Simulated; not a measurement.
Recipe of this trial structure of ZnCdSe2: random cell by space group and Wyckoff sites (C2/m, No. 12). The dimensions are guesses.

```
Zn Cd Se
1.0
     2.21466   -4.14935    0.00000
     2.21466    4.14935    0.00000
    -1.42486    0.00000    5.30716
Zn Cd Se
1 1 2
Cartesian
  -0.7124 0.0000 2.6536
  0.0000 0.0000 0.0000
  1.5022 2.0572 2.6536
  1.5022 -2.0572 2.6536
```

Method: DFT PBE, scalar-relativistic, plane waves, PAW. Cutoff 420 eV, Gaussian smearing, Γ-centred meshes. Cell and atoms relax first on a coarse mesh and then on a finer one. In between, the cell is made exact in the group found at 0.06 Å. In metals the finer mesh still leaves noise of several meV/atom or more. The steps can't lower the symmetry of their start. No spin polarisation.

A guess keeps its type if space group and coordination stay and the shape of the cell changes little (axis ratios within about 15 %, angles within 6°); the volume may change.

**Question.** Does this structure survive the relaxation?

**Answer.** It doesn't keep its type. The symmetry stays C2/m (No. 12). The volume per atom grows by 8.1 %, from 24.4 to 26.4 Å³. The shortest distance goes from 2.09 Å (Zn–Se) to 2.35 Å (Zn–Se). Counting neighbours within 15 % of an atom's shortest distance, the start has Cd 2, Se 3, Zn 2 and the end Cd 6, Se 1, Zn 2. In detail, at the end Zn has 2 Se at 2.35 Å and 2 Cd at 3.03 Å; Cd is surrounded by 2 Zn at 3.03 Å and 4 Se at 3.03 Å; Se is surrounded by 1 Zn at 2.35 Å, 2 Se at 2.84 Å and 2 Cd at 3.03 Å.

```cif
data_structure
_symmetry_space_group_name_H-M 'P 1'
_symmetry_Int_Tables_number 1
_cell_length_a 5.2706
_cell_length_b 5.2706
_cell_length_c 4.3824
_cell_angle_alpha 99.049
_cell_angle_beta 99.049
_cell_angle_gamma 115.075
_cell_volume 105.43
loop_
_atom_site_label
_atom_site_type_symbol
_atom_site_fract_x
_atom_site_fract_y
_atom_site_fract_z
_atom_site_occupancy
Zn1 Zn 0.50000 0.50000 0.50000 1
Cd1 Cd 0.00000 0.00000 0.00000 1
Se1 Se 0.23527 0.76473 0.50000 1
Se2 Se 0.76473 0.23527 0.50000 1
```

The zero of energy is the elements' standard structures at the same level; no fitted shifts are applied.

**Question.** At what energy does it end?

**Answer.** −0.01 eV/atom. The formation energy is too near zero to say whether this cell lies below the elements.

The last run used a 10×10×12 mesh (in the run's order of axes) for its 4-atom cell and Gaussian smearing of 0.10 eV. For metals, differences of a few meV/atom aren't resolved. The reference form of Se is held partly by dispersion forces, which this level lacks. Symmetry constrained the relaxation, so the result can be a saddle point. Another cell of ZnCdSe2 relaxed alike, in P-4m2 (a Materials Project cell), lies 0.65 eV/atom lower, so this cell isn't the stable form at this level.

Wall times with 4 atoms in the input, where recorded: PBE single point, 9.5 s; PBE cell relaxation (4 runs), 12 s to 6.9 min each. They ran on one thread of Intel Xeon at 2.7 GHz. Launch command: `dft run input.yaml --threads 1 --pin off --max-ram 2560MiB --backend cpu --events-out ev --progress --plain --runs-dir out`. Each time covers all that its run computed. The hosts were shared, so the times are rough. The program was a development build.
